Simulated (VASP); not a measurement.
# GaSe (R3m) in VASP: a series of runs, part 2 of 2

VASP 6.6.1.

**3. Single point, r2SCAN**

POSCAR

```
GaSe
1.0
    1.8870902652      1.0895120726      8.7046986292
   -1.8870902652      1.0895120726      8.7046986292
    0.0000000000     -2.1790241452      8.7046986292
Ga Se
2 2
Direct
    0.9531865600      0.9531865600      0.9531865600
    0.0464604800      0.0464604800      0.0464604800
    0.2423276300      0.2423276300      0.2423276300
    0.4240253300      0.4240253300      0.4240253300
```

INCAR.step1

```
SYSTEM = GaSe
PREC     = Accurate       ! precision mode
ENCUT    = 520            ! plane-wave cutoff, eV
ISMEAR   = 0              ! smearing method
SIGMA    = 0.02           ! smearing width, eV
LREAL    = .FALSE.        ! projectors in reciprocal space
LASPH    = .TRUE.         ! aspherical terms in the spheres
NELM     = 100            ! most SCF steps
NBANDS   = 27             ! bands
GGA      = PE             ! functional
ALGO     = Normal         ! electronic algorithm
EDIFF    = 1E-4           ! SCF threshold, eV
LWAVE    = .TRUE.         ! write WAVECAR
LCHARG   = .FALSE.        ! write CHGCAR
```

INCAR.step2

```
SYSTEM = GaSe
PREC     = Accurate       ! precision mode
ENCUT    = 520            ! plane-wave cutoff, eV
EDIFF    = 1E-7           ! SCF threshold, eV
ISMEAR   = 0              ! smearing method
SIGMA    = 0.02           ! smearing width, eV
LREAL    = .FALSE.        ! projectors in reciprocal space
LASPH    = .TRUE.         ! aspherical terms in the spheres
NELM     = 100            ! most SCF steps
ALGO     = Normal         ! electronic algorithm
ISIF     = 2              ! what is computed and relaxed
LWAVE    = .FALSE.        ! write WAVECAR
LCHARG   = .FALSE.        ! write CHGCAR
METAGGA  = R2SCAN         ! meta-GGA
LMIXTAU  = .TRUE.       
NBANDS   = 27             ! bands
ISTART   = 1
```

KPOINTS

```
Automatic mesh
0
G
  6 6 6
  0 0 0
```

Potentials or basis: VASP PAW PBE potentials, release 64 (Ga_d, Se).

The run is started by

```
$ cat potpaw_PBE.64/Ga_d/POTCAR potpaw_PBE.64/Se/POTCAR > POTCAR
$ cp INCAR.step1 INCAR
$ mpirun -np 1 vasp_std > vasp.out
$ cp INCAR.step2 INCAR
$ mpirun -np 1 vasp_std > vasp.out
```

OUTCAR:

```text
SYSTEM = GaSe
   PREC = Accurate
   ENCUT = 520
   EDIFF = 1E-7
   ISMEAR = 0
   LREAL = .FALSE.
   LASPH = .TRUE.
   NELM = 100
   ISIF = 2
   METAGGA = R2SCAN
   ISTART = 1

 ion  position               nearest neighbor table
   1  0.953  0.953  0.953-   2 2.44   3 2.47   3 2.47   3 2.47
   2  0.046  0.046  0.046-   1 2.44   4 2.47   4 2.47   4 2.47
   3  0.242  0.242  0.242-   1 2.47   1 2.47   1 2.47
   4  0.424  0.424  0.424-   2 2.47   2 2.47   2 2.47

  LATTYP: Found a trigonal (rhomboedric) cell.
 ALAT       =     8.9732895000
 COS(alpha) =     0.9115471185

  Lattice vectors:

 A1 = (   1.8870902652,   1.0895120726,   8.7046986292)
 A2 = (  -1.8870902652,   1.0895120726,   8.7046986292)
 A3 = (   0.0000000000,  -2.1790241452,   8.7046986292)

Analysis of symmetry for initial positions (statically):
=====================================================================
 Subroutine PRICEL returns:
 Original cell was already a primitive cell.

 Routine SETGRP: Setting up the symmetry group for a
 trigonal (rhombohedral) supercell.

 Subroutine GETGRP returns: Found  6 space group operations
 (whereof  6 operations were pure point group operations)
 out of a pool of 12 trial point group operations.

The static configuration has the point symmetry C_3v.

Analysis of symmetry for dynamics (positions and initial velocities):
=====================================================================
 Subroutine PRICEL returns:
 Original cell was already a primitive cell.

 Routine SETGRP: Setting up the symmetry group for a
 trigonal (rhombohedral) supercell.

 Subroutine GETGRP returns: Found  6 space group operations
 (whereof  6 operations were pure point group operations)
 out of a pool of 12 trial point group operations.

The dynamic configuration has the point symmetry C_3v.

 Subroutine INISYM returns: Found  6 space group operations
 (whereof  6 operations are pure point group operations),
 and found     1 'primitive' translations

----------------------------------------------------------------------------------------

                                     Primitive cell

  volume of cell :     107.3816

  direct lattice vectors                    reciprocal lattice vectors
     1.887090265  1.089512073  8.704698629     0.264958179  0.152973676  0.038293495
    -1.887090265  1.089512073  8.704698629    -0.264958179  0.152973676  0.038293495
     0.000000000 -2.179024145  8.704698629     0.000000000 -0.305947352  0.038293495

  length of vectors
     8.973289500  8.973289500  8.973289500     0.308334516  0.308334516  0.308334516

  position of ions in fractional coordinates (direct lattice)
     0.953186560  0.953186560  0.953186560
     0.046460480  0.046460480  0.046460480
     0.242327630  0.242327630  0.242327630
     0.424025330  0.424025330  0.424025330

  ion indices of the primitive-cell ions
   primitive index   ion index
                 1           1
                 2           2
                 3           3
                 4           4

----------------------------------------------------------------------------------------

 KPOINTS: Automatic mesh

Automatic generation of k-mesh.
 Grid dimensions read from file:
 generate k-points for:    6    6    6

 Generating k-lattice:

  Cartesian coordinates                     Fractional coordinates (reciprocal lattice)
     0.044159696  0.025495613  0.006382249     0.166666667  0.000000000  0.000000000
    -0.044159696  0.025495613  0.006382249     0.000000000  0.166666667  0.000000000
     0.000000000 -0.050991225  0.006382249     0.000000000  0.000000000  0.166666667

  Length of vectors
     0.051389086  0.051389086  0.051389086

  Shift w.r.t. Gamma in fractional coordinates (k-lattice)
     0.000000000  0.000000000  0.000000000

 Subroutine IBZKPT returns following result:
 ===========================================

 Found     32 irreducible k-points:

 Following reciprocal coordinates:
            Coordinates               Weight
  0.000000  0.000000  0.000000      1.000000
  0.166667  0.000000  0.000000      6.000000
  0.333333 -0.000000  0.000000      6.000000
  0.500000  0.000000  0.000000      3.000000
  0.166667  0.166667  0.000000      6.000000
  0.333333  0.166667  0.000000     12.000000
[... 16 lines left out ...]
  0.500000  0.500000  0.166667      6.000000
 -0.333333  0.500000  0.166667     12.000000
 [... further k-points ...]
   k-points           NKPTS =     32   k-points in BZ     NKDIM =     32   number of bands    NBANDS=     27
   number of dos      NEDOS =    301   number of ions     NIONS =      4
   total plane-waves  NPLWV = 343000
   dimension x,y,z NGX =    70 NGY =   70 NGZ =   70
   dimension x,y,z NGXF=   140 NGYF=  140 NGZF=  140
   ions per type =               2   2
   NGX,Y,Z   is equivalent  to a cutoff of  12.97, 12.97, 12.97 a.u.
   NGXF,Y,Z  is equivalent  to a cutoff of  25.94, 25.94, 25.94 a.u.
 SYSTEM =  GaSe
   PREC   = accura    normal or accurate (medium, high low for compatibility)
   ISTART =      1    job   : 0-new  1-cont  2-samecut
   ICHARG =      0    charge: 1-file 2-atom 10-const
   ISPIN  =      1    spin polarized calculation?
   LNONCOLLINEAR =      F non collinear calculations
   LSORBIT =      F    spin-orbit coupling
   LASPH  =      T    aspherical Exc in radial PAW
   ENCUT  =  520.0 eV  38.22 Ry    6.18 a.u.  16.68 16.68 16.68*2*pi/ulx,y,z
   NELM   =    100;   NELMIN=  2; NELMDL=  0     # of ELM steps
   EDIFF  = 0.1E-06   stopping-criterion for ELM
   LREAL  =      F    real-space projection
   EDIFFG = 0.1E-05   stopping-criterion for IOM
   NSW    =      0    number of steps for IOM
   IBRION =     -1    ionic relax: 0-MD 1-quasi-New 2-CG
   NFREE  =      0    steps in history (QN), initial steepest desc. (CG)
   ISIF   =      2    stress and relaxation
   ISYM   =      2    0-nonsym 1-usesym 2-fastsym
   POTIM  = 0.5000    time-step for ionic-motion
   TEBEG  =    0.0;   TEEND  =   0.0 temperature during run
   PSTRESS=    0.0 pullay stress
   NELECT =      38.0000    total number of electrons
   NUPDOWN=      -1.0000    fix difference up-down
   EMIN   =  10.00;   EMAX   =-10.00  energy-range for DOS
   EFERMI =   0.00;   METHOD = LEGACY
   ISMEAR =     0;   SIGMA  =   0.02  broadening in eV -4-tet -1-fermi 0-gaus
   EFERMI_NEDOS =   21; number of points for ismear=-14 and -15
   IALGO  =     38    algorithm
   IMIX   =      4    mixing-type and parameters
     AMIX     =   0.40;   BMIX     =  1.00
     AMIX_MAG =   1.60;   BMIX_MAG =  1.00
  volume/ion in A,a.u.               =      26.85       181.16
  Fermi-wavevector in a.u.,A,eV,Ry     =   1.157958  2.188223 18.243598  1.340867
  Thomas-Fermi vector in A             =   2.294565
   LORBIT       =      0    0 simple, 1 ext, 2 COOP (PROOUT), +10 PAW based schemes
   METAGGA = R2SCAN    functional components
   LHFCALC =     F    Hartree Fock is set to
   AEXX    =    0.0000 exact exchange contribution
   IVDW    =     0    specifies the selected vdW correction
   LEPSILON=     F    determine dielectric tensor
   LRPA    =     F    only Hartree local field effects (RPA)
 non-spin polarized calculation
 Gauss-broadening in eV      SIGMA  =   0.02
  energy-cutoff  :      520.00
  volume of cell :      107.38
 maximum number of plane-waves:      2908
 NGX is ok and might be reduce to    70
   NGX = 33   NGY = 33   NGZ = 33

 number of electron      38.0000005 magnetization

 Free energy of the ion-electron system (eV)
  ---------------------------------------------------
  ext. energy  EPLUGINS =         0.00000000
  ---------------------------------------------------
  free energy    TOTEN  =       -54.24868892 eV

  energy without entropy =      -54.24868892  energy(sigma->0) =      -54.24868892

 E-fermi :   2.1763     XC(G=0):  -9.2805

 val. band max:        2.0291251869   @ k =   0.5000   0.5000   0.5000
 cond. band min:       3.8253184087   @ k =   0.5000   0.5000   0.5000
 fundamental gap:      1.7961932218
 Fermi energy:         2.1763467238

 k-point     1 :       0.0000    0.0000    0.0000
  band No.  band energies     occupation
      1     -13.2312      2.00000
      2     -13.1009      2.00000
      3     -13.1009      2.00000
      4     -13.0351      2.00000
      5     -13.0351      2.00000
      6     -13.0274      2.00000
[... 709 lines left out ...]
     26      10.3030      0.00000
     27      10.6081      0.00000

 [... further k-points ...]

------------------------ aborting loop because EDIFF is reached ----------------------------------------

  FORCE on cell =-STRESS in cart. coord.  units (eV):
  Direction    XX          YY          ZZ          XY          YZ          ZX
  --------------------------------------------------------------------------------------
  -------------------------------------------------------------------------------------
  Total       -0.0229464     -0.0229464     -0.0728674      0.0000000      0.0000000      0.0000000
  in kB       -0.3423700     -0.3423700     -1.0872123      0.0000000      0.0000000      0.0000000
  external PRESSURE =      -0.5906508 kB  Pullay stress =       0.0000000 kB

 VOLUME and BASIS-vectors are now :
 -----------------------------------------------------------------------------
  energy-cutoff  :      520.00
  volume of cell :      107.38
      direct lattice vectors                 reciprocal lattice vectors
     1.887090265  1.089512073  8.704698629     0.264958179  0.152973676  0.038293495
    -1.887090265  1.089512073  8.704698629    -0.264958179  0.152973676  0.038293495
     0.000000000 -2.179024145  8.704698629     0.000000000 -0.305947352  0.038293495

 POSITION                                       TOTAL-FORCE (eV/Angst)
 -----------------------------------------------------------------------------------
      0.00000      0.00000     24.89161         0.000000      0.000000     -0.029885
      0.00000      0.00000      1.21327         0.000000     -0.000000      0.033314
      0.00000      0.00000      6.32817         0.000000      0.000000     -0.021395
      0.00000      0.00000     11.07304         0.000000     -0.000000      0.017966
 -----------------------------------------------------------------------------------
    total drift:                                0.000000      0.000000     -0.009866

  FREE ENERGIE OF THE ION-ELECTRON SYSTEM (eV)
  ---------------------------------------------------
  free  energy   TOTEN  =       -54.2486889190 eV

  energy  without entropy=      -54.2486889190  energy(sigma->0) =      -54.24868892
```

Run time: 15 min. Hardware: 1 thread of Intel Xeon 6975P-C (Granite Rapids), shared host; peak memory 0.79 GiB.

Results:

```yaml
Free_energy: -54.2487 eV
Pressure: -0.1 GPa
Largest_force: 0.033 eV/Å
Band_gap_on_the_k_mesh: 1.80 eV, direct
```

Forces on the atoms (eV/Å):
```
Ga   0.000  0.000 -0.030
Ga   0.000  0.000  0.033
Se   0.000  0.000 -0.021
Se   0.000  0.000  0.018
```

Levels at points of the mesh, in eV from the valence-band top:
| k point | band 15 | band 16 | band 17 | band 18 | band 19 | band 20 | band 21 | band 22 | band 23 | band 24 |
| --- | --- | --- | --- | --- | --- | --- | --- | --- | --- | --- |
| (0.00, 0.00, 0.00) | -1.10 | -1.10 | -0.98 | -0.98 | -0.88 | 2.35 | 3.02 | 4.64 | 4.64 | 6.15 |
| (0.50, 0.00, 0.00) | -3.61 | -2.46 | -2.23 | -2.12 | -1.78 | 2.08 | 2.40 | 4.49 | 4.57 | 5.38 |
| (0.50, 0.50, 0.00) | -3.52 | -2.50 | -2.29 | -2.19 | -1.68 | 2.06 | 2.39 | 4.31 | 4.53 | 5.24 |
| (0.50, 0.50, 0.50) | -1.12 | -1.12 | -0.96 | -0.96 | 0.00 | 1.80 | 3.01 | 4.63 | 4.63 | 6.18 |

Caveat: the PAW data sets were made with another functional, which shifts forces and pressure a little.

**4. Single point, r2SCAN**

POSCAR is that of step 3.

INCAR.step1

```
SYSTEM = GaSe
PREC = Accurate
ENCUT = 520
ISMEAR = 0
SIGMA = 0.1
LREAL = .FALSE.
LASPH = .TRUE.
NELM = 100
NBANDS = 27
GGA = PE
ALGO = Normal
EDIFF = 1E-4
LWAVE = .TRUE.
LCHARG = .FALSE.
```

INCAR.step2

```
SYSTEM = GaSe
PREC = Accurate
ENCUT = 520
EDIFF = 1E-6
ISMEAR = 0
SIGMA = 0.1
LREAL = .FALSE.
LASPH = .TRUE.
NELM = 100
ALGO = Normal
ISIF = 2
LWAVE = .FALSE.
LCHARG = .FALSE.
METAGGA = R2SCAN
LMIXTAU = .TRUE.
NBANDS = 27
ISTART = 1
```

KPOINTS

```
regular mesh
0
G
  6 6 6
  0 0 0
```

The run is started by

```
$ cat potpaw_PBE.64/Ga_d/POTCAR potpaw_PBE.64/Se/POTCAR > POTCAR
$ cp INCAR.step1 INCAR
$ mpirun -np 1 vasp_std > vasp.out
$ cp INCAR.step2 INCAR
$ mpirun -np 1 vasp_std > vasp.out
```

Run time: 14 min. Hardware: 1 thread of Intel Xeon 6975P-C (Granite Rapids), shared host; peak memory 0.8 GiB.

The run converged. Its results:

- Free energy: -54.2487 eV
- Pressure: -0.1 GPa
- Largest force: 0.034 eV/Å
- Band gap on the k mesh: 1.80 eV, direct

Forces in eV/Å, atoms in the order of the input:
```
Ga   0.000  0.000 -0.031
Ga   0.000  0.000  0.034
Se   0.000  0.000 -0.021
Se   0.000  0.000  0.018
```

Levels at points of the mesh, in eV from the valence-band top:
| k point | band 16 | band 17 | band 18 | band 19 | band 20 | band 21 | band 22 | band 23 |
| --- | --- | --- | --- | --- | --- | --- | --- | --- |
| (0.00, 0.00, 0.00) | -1.10 | -0.98 | -0.98 | -0.88 | 2.35 | 3.02 | 4.64 | 4.64 |
| (0.50, 0.00, 0.00) | -2.46 | -2.23 | -2.12 | -1.78 | 2.08 | 2.40 | 4.49 | 4.57 |
| (0.50, 0.50, 0.00) | -2.50 | -2.29 | -2.19 | -1.68 | 2.06 | 2.39 | 4.31 | 4.53 |
| (0.50, 0.50, 0.50) | -1.12 | -0.96 | -0.96 | 0.00 | 1.80 | 3.01 | 4.63 | 4.63 |

Caveat: the PAW data sets were made with another functional, which shifts forces and pressure a little.

**5. Single point, r2SCAN**

POSCAR is that of step 4.

INCAR.step1

```
ALGO     = Normal         # electronic algorithm
EDIFF    = 1E-4           # SCF threshold, eV
ENCUT    = 520            # plane-wave cutoff, eV
GGA      = PE             # functional
ISMEAR   = 0              # smearing method
LASPH    = True           # aspherical terms in the spheres
LCHARG   = False          # write CHGCAR
LREAL    = False          # projectors in reciprocal space
LWAVE    = True           # write WAVECAR
NBANDS   = 27             # bands
NELM     = 100            # most SCF steps
PREC     = Accurate       # precision mode
SIGMA    = 0.02           # smearing width, eV
```

INCAR.step2

```
ALGO     = Normal         # electronic algorithm
EDIFF    = 1E-7           # SCF threshold, eV
ENCUT    = 520            # plane-wave cutoff, eV
ISIF     = 2              # what is computed and relaxed
ISMEAR   = 0              # smearing method
ISTART   = 1            
LASPH    = True           # aspherical terms in the spheres
LCHARG   = True           # write CHGCAR
LELF     = True           # ELF
LMIXTAU  = True         
LREAL    = False          # projectors in reciprocal space
LVHAR    = True         
LWAVE    = False          # write WAVECAR
METAGGA  = R2SCAN         # meta-GGA
NBANDS   = 27             # bands
NELM     = 100            # most SCF steps
PREC     = Accurate       # precision mode
SIGMA    = 0.02           # smearing width, eV
```

KPOINTS

```
k-points
0
Gamma
  3 3 3
```

The run is started by

```
$ cat potpaw_PBE.64/Ga_d/POTCAR potpaw_PBE.64/Se/POTCAR > POTCAR
$ cp INCAR.step1 INCAR
$ mpirun -np 1 vasp_std > vasp.out
$ cp INCAR.step2 INCAR
$ mpirun -np 1 vasp_std > vasp.out
```

Run time: 3.4 min. Hardware: 1 thread of Intel Xeon 6975P-C (Granite Rapids), shared host; peak memory 0.76 GiB.

It converged, with:

- Free energy: -53.8318 eV
- Pressure: 1.1 GPa
- Largest force: 0.046 eV/Å
- Band gap on the k mesh: 2.21 eV, direct

Forces on the atoms (eV/Å):
```
Ga   0.000  0.000 -0.043
Ga   0.000  0.000  0.046
Se   0.000  0.000  0.042
Se   0.000  0.000 -0.046
```

Stress tensor (GPa, compression positive):
```
 1.91  0.00  0.00
 0.00  1.91  0.00
 0.00  0.00 -0.66
```

Levels at points of the mesh, in eV from the valence-band top:
| k point | band 17 | band 18 | band 19 | band 20 | band 21 | band 22 |
| --- | --- | --- | --- | --- | --- | --- |
| (0.00, 0.00, 0.00) | -0.72 | -0.72 | -0.65 | 2.59 | 3.26 | 4.86 |

Caveat: the k mesh is coarse (spacing up to 0.65 Å⁻¹), so the values aren't converged; the PAW data sets were made with another functional, which shifts forces and pressure a little; an odd mesh through Γ misses points on the zone boundary, where band edges often lie.

**6. Summary**

| k mesh | smearing | mesh quality | gap on the mesh (eV) | pressure (GPa) | largest force (eV/Å) |
| --- | --- | --- | --- | --- | --- |
| 9 × 9 × 9 | gaussian 0.02 eV | not flagged | 1.84 | -0.1 | 0.03 |
| 6 × 6 × 6 | gaussian 0.02 eV | not flagged | 1.80 | -0.1 | 0.03 |
| 6 × 6 × 6 | gaussian 0.1 eV | not flagged | 1.80 | -0.1 | 0.03 |
| 3 × 3 × 3 | gaussian 0.02 eV | coarse | 2.21 | 1.1 | 0.05 |

Alike in all rows: task single point; level r2SCAN; potentials or basis VASP PAW PBE potentials, release 64 (Ga_d, Se); no spin polarisation; cell as given; cutoff (eV) 520.

Caveats: some runs use coarse meshes; the PAW data sets were made with another functional, which shifts forces and pressure a little; an odd mesh through Γ misses points on the zone boundary, where band edges often lie (some runs).

Absolute energies hang on the potentials; compare differences alone.
